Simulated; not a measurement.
A relaxed cell of Ti6O is given with its symmetry left out. The cell was found from a structure generator's guess, not taken from experiment.

Theory: DFT PBE, scalar-relativistic, plane waves, PAW. Cutoff 420 eV, Γ-centred mesh, Gaussian smearing, no spin polarisation.

```yaml
crystal:
  lattice:
    - [-3.02428, 3.02428, 3.02428]
    - [3.02428, -3.02428, 3.02428]
    - [3.02428, 3.02428, -3.02428]
  atoms:
    - { symbol: Ti, position: [0.00000, 0.33423, 0.33423] }
    - { symbol: Ti, position: [0.00000, 0.66577, 0.66577] }
    - { symbol: Ti, position: [0.33423, 0.00000, 0.33423] }
    - { symbol: Ti, position: [0.66577, 0.00000, 0.66577] }
    - { symbol: Ti, position: [0.33423, 0.33423, 0.00000] }
    - { symbol: Ti, position: [0.66577, 0.66577, 0.00000] }
    - { symbol: O, position: [0.00000, 0.00000, 0.00000] }
```

Formation energies are uncorrected and refer to the elements' standard structures at the same level (O₂ as a molecule).

(1) Find its symmetry and describe it.

(2) What is its formation energy per atom?

(3) Is it a metal?

## Answers

(1) Im-3m (No. 229). Conventional cell: a = 6.049 Å. Around Ti lie 1 Ti at 2.01 Å, 1 O at 2.02 Å, 4 Ti at 2.86 Å and 8 Ti at 3.34 Å; O is surrounded by 6 Ti at 2.02 Å.

(2) −0.09 eV/atom.

(3) Yes, bands cross the Fermi level on the 10×10×10 mesh.

The last run used a 10×10×10 mesh for its 7-atom cell and Gaussian smearing of 0.10 eV. A later test with randomly moved atoms came back to the same energy, though modes that don't fit the test's cell weren't probed. Another cell of Ti6O relaxed alike, in P-31m (a cell as deposited in COD), lies 0.72 eV/atom lower, so this cell isn't the stable form at this level.

Wall times with 7 atoms in the input, where recorded: PBE single point, 3.7 s; PBE cell relaxation (3 runs), 15 to 49 s each. They ran on one thread of AMD EPYC 9R45 (Zen 5). Launch command: `dft run input.yaml --threads 1 --pin off --max-ram 2560MiB --backend cpu --events-out ev --progress --plain --runs-dir out`. Each time covers all that its run computed. The hosts were shared, and the program was a development build.
